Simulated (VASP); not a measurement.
# VASP 6.6.1 run: Cu2Se

INCAR

```
ISMEAR = -1
LREAL = .FALSE.
GGA = PE
NELM = 80
SIGMA = 0.02
IBRION = -1
LCHARG = .FALSE.
ENCUT = 520
ISIF = 2
LASPH = .TRUE.
PREC = Accurate
LWAVE = .FALSE.
NSW = 0
ISPIN = 2
MAGMOM = 1.0 1.0
EDIFF = 1E-7
NBANDS = 21
```

KPOINTS

```
KPOINTS created by Atomic Simulation Environment
0
Gamma
8 8 8
0 0 0
```

POSCAR

```
Cu Se
 1.0000000000000000
     0.0000000000000000    2.9236091444999999    2.9236091444999999
     2.9236091444999999    0.0000000000000000    2.9236091444999999
     2.9236091444999999    2.9236091444999999    0.0000000000000000
 Cu  Se
   2   1
Cartesian
  1.4618045722499999  1.4618045722499999  1.4618045722499999
  2.9236091444999999  2.9236091444999999  2.9236091444999999
  0.0000000000000000  0.0000000000000000  0.0000000000000000
```

The recommended PBE PAW datasets give the neutral cell 28 valence electrons.

Command

```
mpirun -np 1 vasp_std
```

Standard output (part)

```
POSCAR found type information on POSCAR CuSe
 POSCAR found :  2 types and       3 ions
|     EEEEEEE  RRRRRR   RRRRRR   OOOOOOO  RRRRRR      ###     ###     ###     |
|     E        R     R  R     R  O     O  R     R     ###     ###     ###     |
|     E        R     R  R     R  O     O  R     R     ###     ###     ###     |
|     EEEEE    RRRRRR   RRRRRR   O     O  RRRRRR       #       #       #      |
|     E        R    R   R    R   O     O  R    R      ###     ###     ###     |
|     EEEEEEE  R     R  R     R  OOOOOOO  R     R     ###     ###     ###     |
|     ERROR: You have set 2 value(s) for MAGMOM; however for                  |
|     spin-polarized calculations (ISPIN=2), MAGMOM has to be a list of       |
|     NIONS values. NIONS=3 in your calculation.                              |
|       ---->  I REFUSE TO CONTINUE WITH THIS SICK JOB ... BYE!!! <----       |
```

VASP stopped before the first electronic step.

The fault: too few starting moments.

The run took about 0.8 s on one core of a shared host (Intel Xeon Platinum 8488C).
